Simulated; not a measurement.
GaAgP₂Se₆, one structure, two calculations

Cell: a computed structure from the Materials Project (it need not be an observed phase), atoms as given.

```cif
data_GaAgP2Se6
_symmetry_space_group_name_H-M 'P-31c'
_symmetry_Int_Tables_number 163
_cell_length_a 6.3923
_cell_length_b 6.3923
_cell_length_c 13.8450
_cell_angle_alpha 90.000
_cell_angle_beta 90.000
_cell_angle_gamma 120.000
loop_
_atom_site_label
_atom_site_type_symbol
_atom_site_symmetry_multiplicity
_atom_site_Wyckoff_symbol
_atom_site_fract_x
_atom_site_fract_y
_atom_site_fract_z
Ga Ga 2 a 0.0000 0.0000 0.2500
Ag Ag 2 d 0.3333 0.6667 0.7500
P P 4 f 0.6667 0.3333 0.6698
Se Se 12 i 0.6795 0.9803 0.1263
```

One atom of each set is listed.

First run. The numbers come from a DFT calculation (PBE, plane waves and PAW, scalar-relativistic, 420 eV cutoff, Γ-centred 5×5×2 k-points, Fermi–Dirac smearing 0.02 eV).

```csv
site,V_zz (10²¹ V/m²),η
Ga,-1.46,0.00
Ag,-1.61,0.00
P,-0.26,0.00
Se,41.4,0.38
```

Second run. The same atoms and settings, except that the functional is r2SCAN and the cutoff is 500 eV.

Question: Given the first result, estimate the second.

Answer: 

```json
{"site": "Ga", "V_zz": "-1.35", "η": "0.00", "change of V_zz": "+0.11"}
{"site": "Ag", "V_zz": "-1.84", "η": "0.00", "change of V_zz": "-0.23"}
{"site": "P", "V_zz": "-0.23", "η": "0.00", "change of V_zz": "+0.03"}
{"site": "Se", "V_zz": "43.3", "η": "0.41", "change of V_zz": "+1.92"}
```

The largest change of V_zz is on Se, from 41.4 to 43.3. In per cent, |V_zz| changes by -8 on Ga, +15 on Ag, +5 on Se (all sites that start above 0.5).

Without spin–orbit coupling (the program notes it for Ag) the gradients can shift by some per cent, and by up to a factor of two, as the program warns.
For the first run: The largest force is 0.3 eV/Å, so the atoms aren't at the calculated equilibrium and relaxing them would move these values. With a gap of 0.6 eV on this mesh, small gradients can still move by 0.1 × 10²¹ V/m² or more as the k-mesh gets denser.
For the second run: With a gap of 0.9 eV on this mesh, small gradients can still move by 0.1 × 10²¹ V/m² or more as the k-mesh gets denser.

Timing: of two timed runs behind this (inputs of 20 atoms), the shorter needed 83 s of wall time and the longer 3.5 min, on one thread of Arm Neoverse V1. Launch command: `dft run input.yaml --threads 1 --pin off --max-ram 2560MiB --backend cpu --events-out ev --progress --plain --runs-dir out`. The hosts were shared, and the program was a development build.
